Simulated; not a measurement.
Cs₂GeF₆, settings compared

Launch command:

```bash
dft run input.yaml --threads 1 --pin off --max-ram 2560MiB --backend cpu --events-out ev --progress --plain --runs-dir out
```

The input file (plane waves):

```yaml
crystal:
  lattice:
    - [0.0, 4.552628, 4.552628]
    - [4.552628, 0.0, 4.552628]
    - [4.552628, 4.552628, 0.0]
  atoms:
    - { symbol: Ge, position: [0.0, 0.0, 0.0] }
    - { symbol: Cs, position: [0.25, 0.25, 0.25] }
    - { symbol: Cs, position: [0.75, 0.75, 0.75] }
    - { symbol: F, position: [0.8, 0.2, 0.2] }
    - { symbol: F, position: [0.2, 0.8, 0.2] }
    - { symbol: F, position: [0.2, 0.8, 0.8] }
    - { symbol: F, position: [0.8, 0.2, 0.8] }
    - { symbol: F, position: [0.2, 0.2, 0.8] }
    - { symbol: F, position: [0.8, 0.8, 0.2] }
  symmetry: { tolerance: 0.0003 }
kpoints:
  mp_grid: { grid: [4, 4, 4], shift: [0, 0, 0] }
magnetization:
  spin_polarized: false
scf:
  occupations: { method: fermi_dirac }
hamiltonian:
  pseudopotentials: { kind: paw }
  xc: pbe
basis:
  ecutwfc: 420
output:
  forces: true
  stress: true
  eigenvalues: true
```

Origin of the cell: a database entry, scaled a little.

The smearing width isn't typed, so it takes its default of 0.1 eV.

Output of this run (shortened):

```
Pseudopotentials: kind: paw
Pseudopotential: Ge, paw, valence charge 14, recommended cutoff 420 eV (normal), Ge.paw
Pseudopotential: Cs, paw, valence charge 9, recommended cutoff 420 eV (normal), Cs.paw
Pseudopotential: F, paw, valence charge 7, recommended cutoff 420 eV (normal), F.paw
Functional definition: PBE
  exchange = pbe_x(kappa = kappa, mu = beta*pi^2/3)
  correlation = pbe_c(beta = beta)
Crystal: 9 atoms, lattice volume = 188.719 Å³
Basis set: ecut = 420 eV, 3695 PW (Γ), exchange–correlation on 90×90×90 points (8 copies of the dense FFT grid, shifted against one another)
Bands: 46, of which v1, the nominal top of the filled ones, is band 37 counted from 1 (36 counted from 0)
Symmetry: 48 space group operations
Space group: Fm-3m (ITA 225), of the structure as read, at distance tolerance 1.7e-3 Å
[… 7 lines left out …]
Initial density: superposition of atomic densities (neutral atoms: chi_scale 0, normalization atom), corrected by the library's trained network
Functional: x = pbe(κ = 0.804, μ = 0.219515), c = pbe(β = 0.066725)
SCF iter   1: F=—  HF=-20494.961336 eV  Δρ=5.37e-4  dr2=2.18e-4
SCF iter   2: F=—  HF=-20494.963466 eV  Δρ=3.62e-4  dr2=1.39e-4
SCF iter   3: F=—  HF=-20494.963555 eV  Δρ=1.76e-4  dr2=2.37e-5
SCF iter   4: F=—  HF=-20494.963748 eV  Δρ=5.74e-5  dr2=4.37e-6
SCF iter   5: F=—  HF=-20494.963749 eV  Δρ=2.96e-5  dr2=1.29e-6
SCF iter   6: F=—  HF=-20494.963748 eV  Δρ=1.31e-5  dr2=1.99e-7
SCF iter   7: F=-20494.963748 eV  HF=-20494.963748 eV  Δρ=2.15e-6  dr2=6.96e-9
SCF 1 converged in 7 iterations: F = -20494.963748 eV  dr2 = 6.96e-9
SCF converged after 7 iterations
Free energy (F): -20494.963748 eV
Harris-Foulkes:  -20494.963748 eV  (|F-HF|=1.96e-9)
Internal energy: -20494.963748 eV  (E = F + TS)
E sigma→0 (E₀):  -20494.963748 eV
Fermi energy:    3.844802 eV
--- Per-component energies (eV) ---
  E_band       = -589.369456
  E_kinetic    = 1638.464452
  E_local      = -9305.521053  (includes V_loc(G=0)·N_el)
  E_nonlocal   = 927.289370
  E_hartree    = 3923.691731
  E_xc         = -903.729983
  E_vxc        = -932.562877  (∫ρ·V_xc dr)
  E_paw        = -13364.757865  (= ΣΔE_a)
  E_vpaw       = -764.432909  (= ΣTr[D̂ρ^β])
  E_aug_tail   = 0.012444  (compensation charges beyond the density's cutoff)
  E_ewald      = -3410.412845
  E_smearing   = -0.000000  (= −TS)
  Σ components = -20494.963748   (vs F -20494.963748, Δ=0.00e0)
--- Forces (eV/Å), atoms counted from 1 ---
  atom   1  Ge     0.000000    -0.000000     0.000000
  atom   2  Cs    -0.000000    -0.000000     0.000000
  atom   3  Cs    -0.000000     0.000000     0.000000
  atom   4  F      0.327436    -0.000000     0.000000
  atom   5  F      0.000000     0.327436    -0.000000
  atom   6  F     -0.327436    -0.000000    -0.000000
  atom   7  F     -0.000000    -0.327436     0.000000
  atom   8  F      0.000000    -0.000000     0.327436
  atom   9  F      0.000000    -0.000000    -0.327436
  max |Σ_I F_I| component: 1.11e-16 eV/Å
--- Stress (GPa, compression-positive) ---
        1.490277      -0.000000       0.000000
       -0.000000       1.490277      -0.000000
        0.000000       0.000000       1.490277
  P = ⅓ Tr σ = 1.4903 GPa (14.903 kbar)
```

The same input was run again with these changes:

1. `scf.n_extra_bands` default → 4
2. `scf.occupations.width` default → 0.01; `total_charge` default → -1
3. `scf.mixing.preconditioner` default → ldos
4. `scf.algorithm` default → density_mixing; `total_charge` default → 1

| run | end | SCF iterations | P (GPa) | max force component (eV/Å) | moment (μB) | ΔE(σ→0) (meV/atom) |
| --- | --- | --- | --- | --- | --- | --- |
| base | converged | 7 | 1.49 | 0.327 | – | 0 |
| 1 | converged | 6 | 1.49 | 0.327 | – | 0.00 |
| 2 | converged | 9 | – | 2.272 | – | – |
| 3 | converged | 6 | 1.49 | 0.327 | – | 0.00 |
| 4 | converged | 8 | – | 0.115 | – | – |

Energies are compared only where functional, datasets, charge and starting cell are the same.

Run 2: charged cell with a uniform background, whose pressure depends on convention; no moments, though an odd count or open d shells may carry them.
Run 3: the exchange-correlation potential is rough where the density is thin.
Run 4: charged cell with a uniform background, whose pressure depends on convention; no moments, though an odd count or open d shells may carry them; the exchange-correlation potential is rough where the density is thin.

The base run ran for 5.5 s of wall time on 1 CPU thread(s) of a shared host, from the program's own first density.
